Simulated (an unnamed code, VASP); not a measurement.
This is a calculation of TaN for the unnamed code.

Contents of input.yaml:

```yaml
crystal:
  lattice:
    - [0.0, 2.2546932853, 2.2546932853]
    - [2.2546932853, 0.0, 2.2546932853]
    - [2.2546932853, 2.2546932853, 0.0]
  atoms:
    - { symbol: Ta, position: [0.5, 0.5, 0.5] }
    - { symbol: "N", position: [0.0, 0.0, 0.0] }
hamiltonian:
  xc: r2scan
  pseudopotentials: { kind: paw }
kpoints:
  mp_grid: { grid: [10, 10, 10] }
scf:
  occupations: { method: fermi_dirac, width: 0.05 }
output:
  forces: true
  stress: true
  eigenvalues: true
```

Potentials or basis: unnamed-code PAW.

Run with:

```bash
$ dft run input.yaml --threads 2 --pin off --max-ram 5632MiB --backend cpu --events-out ev --progress --plain --runs-dir out
```

Q: Translate it to VASP 6.6.1. Potentials there: VASP PAW PBE potentials, release 64 (Ta_pv, N).

A: As run (the cutoff follows the program's own potentials):

File POSCAR:

```
TaN
1.0
    0.0000000000      2.2546932853      2.2546932853
    2.2546932853      0.0000000000      2.2546932853
    2.2546932853      2.2546932853      0.0000000000
Ta N
1 1
Direct
    0.5000000000      0.5000000000      0.5000000000
    0.0000000000      0.0000000000      0.0000000000
```

File INCAR.step1:

```
PREC     = Accurate       # precision mode
ENCUT    = 520            # plane-wave cutoff, eV
ISMEAR   = -1             # smearing method
SIGMA    = 0.05           # smearing width, eV
LREAL    = F              # projectors in reciprocal space
LASPH    = T              # aspherical terms in the spheres
NELM     = 100            # most SCF steps
NBANDS   = 15             # bands
GGA      = PE             # functional
ALGO     = Normal         # electronic algorithm
EDIFF    = 1E-4           # SCF threshold, eV
LWAVE    = T              # write WAVECAR
LCHARG   = F              # write CHGCAR
```

INCAR.step2

```
PREC     = Accurate       # precision mode
ENCUT    = 520            # plane-wave cutoff, eV
EDIFF    = 1E-7           # SCF threshold, eV
ISMEAR   = -1             # smearing method
SIGMA    = 0.05           # smearing width, eV
LREAL    = F              # projectors in reciprocal space
LASPH    = T              # aspherical terms in the spheres
NELM     = 100            # most SCF steps
ALGO     = Normal         # electronic algorithm
ISIF     = 2              # what is computed and relaxed
LWAVE    = F              # write WAVECAR
LCHARG   = T              # write CHGCAR
METAGGA  = R2SCAN         # meta-GGA
LMIXTAU  = T            
LELF     = T              # ELF
LVHAR    = T            
NBANDS   = 15             # bands
ISTART   = 1
```

KPOINTS

```
Automatic mesh
0
Gamma
  10 10 10
```

Potentials or basis: VASP PAW PBE potentials, release 64 (Ta_pv, N).

The run is started by

```sh
$ cat potpaw_PBE.64/Ta_pv/POTCAR potpaw_PBE.64/N/POTCAR > POTCAR
$ cp INCAR.step1 INCAR
$ mpirun -np 1 vasp_std > vasp.out
$ cp INCAR.step2 INCAR
$ mpirun -np 1 vasp_std > vasp.out
```

Both were run:

|  | VASP | unnamed code | unnamed code less VASP |
| --- | --- | --- | --- |
| gap on the k mesh at the Fermi level (eV) | none | none | - |
| pressure (GPa) | -21.3 | -22.7 | -1.45 |

A gap of «none» marks a metal or a gap that the smearing closes. With one functional, cell and mesh, what is left measures potentials, basis and numerics. The two sets of potentials don't hold the same shells in valence.

Caveats: so large a pressure means that the cell lies far from this level's equilibrium, or that cutoff or potentials fall short (VASP); the potentials were made for another functional, which shifts forces and pressure (VASP); the PAW data sets come from PBE, with cores solved anew for the run's functional, which leaves a small shift of forces and pressure (unnamed code). The runs have no spin-orbit coupling, so splittings on Ta are missing.

How long it took:

|  | unnamed code | VASP |
| --- | --- | --- |
| wall time | 1.8 s | not given |
| run on | 2 threads | 1 core |
| processor | Arm Neoverse V1 | AMD EPYC 9R45 (Zen 5) |
| launch command | `dft run input.yaml --threads 2 --pin off --max-ram 5632MiB --backend cpu --events-out ev --progress --plain --runs-dir out` | `mpirun -np 1 vasp_std > vasp.out` |

Each run was timed once on a host shared with other jobs, which can slow it. A run may also have computed things that aren't shown. The unnamed code was a development build. These times show the scale of the cost.
